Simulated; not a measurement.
BaSi2: band structure with r2SCAN

BaSi2:

```
CELL_PARAMETERS angstrom
4.06203 0.00000 0.00000
-2.03101 3.51782 0.00000
0.00000 0.00000 5.40911
ATOMIC_POSITIONS crystal
Ba 0.00000 0.00000 0.00000
Si 0.33333 0.66667 0.43576
Si 0.66667 0.33333 0.56424
```

The cell is a database's computed one.

| Quantity | Value |
| --- | --- |
| Program | unnamed code |
| Task | band structure |
| Functional | r2SCAN |
| Potentials or basis | built-in PAW |
| Cutoff | 500 eV (not typed: the program's choice for these potentials) |
| k mesh | 6 × 6 × 4 |
| Occupations | fermi-dirac, width 0.05 eV |
| Spin | spin-orbit coupling, no magnetisation |
| Path | [["G", "M", "K", "G", "A", "L", "H", "A"], ["L", "M"], ["K", "H"]] |
| Points for each segment of the path | 14 |

```
Pressure               : -0.5 GPa
Largest force          : 0.081 eV/Å
Band gap on the k mesh : none (metal or under the smearing width)
```

Forces on the atoms (eV/Å):
```
Ba   0.000  0.000  0.000
Si   0.000  0.000  0.081
Si   0.000  0.000 -0.081
```

Stress tensor (GPa, compression positive):
```
-0.20  0.00  0.00
 0.00 -0.20  0.00
 0.00  0.00 -1.10
```

Levels at the corners of the path, in eV from the Fermi level:
```csv
point,band 15,band 16,band 17,band 18,band 19,band 20,band 21,band 22
Γ,-1.83,-1.83,-1.02,-1.02,0.49,0.49,2.12,2.12
M,-2.93,-2.93,-0.58,-0.58,-0.23,-0.23,1.50,1.50
K,-2.27,-2.27,-2.26,-2.26,2.19,2.19,2.27,2.27
Γ,-1.83,-1.83,-1.02,-1.02,0.49,0.49,2.12,2.12
A,-1.64,-1.64,0.60,0.60,1.06,1.06,1.08,1.08
L,-2.13,-2.13,-1.92,-1.92,0.67,0.67,2.43,2.43
H,-1.61,-1.61,-1.46,-1.46,2.11,2.11,3.29,3.29
A,-1.64,-1.64,0.60,0.60,1.06,1.06,1.08,1.08
L,-2.13,-2.13,-1.92,-1.92,0.67,0.67,2.43,2.43
M,-2.93,-2.93,-0.58,-0.58,-0.23,-0.23,1.50,1.50
K,-2.27,-2.27,-2.26,-2.26,2.19,2.19,2.27,2.27
H,-1.61,-1.61,-1.46,-1.46,2.11,2.11,3.29,3.29
```

Wall time 16 s on 2 threads of AMD EPYC 9R45 96-Core Processor (Zen 5), with other jobs on the host, peak memory 0.76 GiB.

Caveat: the PAW data sets come from PBE, with cores solved anew for the run's functional, which leaves a small shift of forces and pressure.
